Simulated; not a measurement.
Li₂CuO₂: reading a single point

```
Li Cu O
1.0
    -1.85708    1.45346    4.76526
     1.85708   -1.45346    4.76526
     1.85708    1.45346   -4.76526
Li Cu O
2 1 2
Direct
  0.28690 0.78690 0.50000
  0.71310 0.21310 0.50000
  0.00000 0.50000 0.50000
  0.35770 0.35770 0.00000
  0.64230 0.64230 0.00000
```

Level: HSE06, collinear spin; 420 eV; 8×8×8 Γ-centred mesh; fermi-dirac occupations (width 0.1 eV); the program, fixed geometry.

Magnetic state (reached from a saved solution, and it need not be the lowest): Cu3 up.

(1) Metal or insulator? Give the gap.

(2) Give the spin moments.

(3) What does the stress say?

(4) Give the Bader charges.

(5) What is the character of the valence top and the conduction bottom?

Origin: a database entry at a rescaled volume. Caveats: the exchange threshold is loose for a stress; the SCF threshold is loose for a stress.

Results:

(1) The gap is 2.93 eV, indirect or between spins (the least direct gap found is 4.08 eV).

(2) Cu3 +0.68 μB of spin moment in Bader basins; net size 1.00 μB a cell.

(3) The pressure is -5.9 GPa (compression positive), so with the atoms held at these fractions the cell would first shrink. The principal stresses -7.2, -7.0, -3.4 GPa differ, so its shape would change too.

(4) Bader charges in e: Li +0.88, Cu +1.10, O -1.43. In the mean Cu gives up most and O takes most.

(5) Within 0.7 eV of the edges, the states project mainly on O p (79 %) and Cu d (18 %) below the gap and on Cu d (64 %) and O p (29 %) above it.

Run time: the run behind this (5 atoms in its input) needed 4 min (wall time) on 2 threads (processor not recorded). The program was a development build.
